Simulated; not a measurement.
## 67Zn quadrupole couplings across 4 crystals

The numbers come from a DFT calculation (r2SCAN, plane waves and PAW, scalar-relativistic, 500 eV cutoff). Q = 122.0 mb (Pyykkö 2018), I = 5/2. The cells come from the COD and the Materials Project (computed, not necessarily observed phases), with the atoms as given or relaxed (PBE, cell held). Calculated pressures reach 4 GPa in size and forces 0.2 eV/Å in them. Spin–orbit coupling is left out. At most two sites a crystal are listed; metals, magnetic cells and gradients under 0.03 × 10²¹ V/m² (0.12 where the gap is under 1 eV) that symmetry doesn't force to zero are left out, and those under about 0.1 are uncertain even in sign. On Zn the PAW files miss all-electron gradients by over 10 % at some sites.

```tsv
crystal	space group	first shell of Zn	C_Q (MHz)	η
Zn4SnN4	P-1	3 N at 1.95–2.01 Å	55.3	0.32
Zn4SnN4	P-1	3 N at 1.93–2.06 Å	55.3	0.38
ZnSnN2	Pna2_1	4 N at 2.05–2.07 Å	-2.02	0.64
SrZn2N2	C2/m	4 N at 2.09–2.19 Å	8.42	0.91
SrZn2N2	C2/m	4 N at 2.04–2.38 Å; also 1 Zn at 2.53 Å	20.4	0.72
KZnF3	Pm-3m	6 F at 2.02 Å	0	–
```

By the number of first neighbours, |C_Q| spans values near 55 MHz with 3, 2.0 to 20 MHz with 4.

Where η is near 1 the sign of C_Q means little.

In SrZn2N2, Zn4SnN4, ZnSnN2 small gradients can still move by 0.1 × 10²¹ V/m² or more with the k-mesh.

The crystals are a selection from a larger pool of database entries, not a random sample of it.

Timing: 4 timed runs behind this (inputs of 5 to 18 atoms) took 16 s to 6.3 min of wall time each, on 1 to 2 threads of various Arm Neoverse and Intel Xeon processors. Launch command of the longest: `dft run input.yaml --threads 2 --pin off --max-ram 5120MiB --backend cpu --events-out ev --progress --plain --runs-dir out`. The hosts were shared, so the times are rough. The program was a development build.
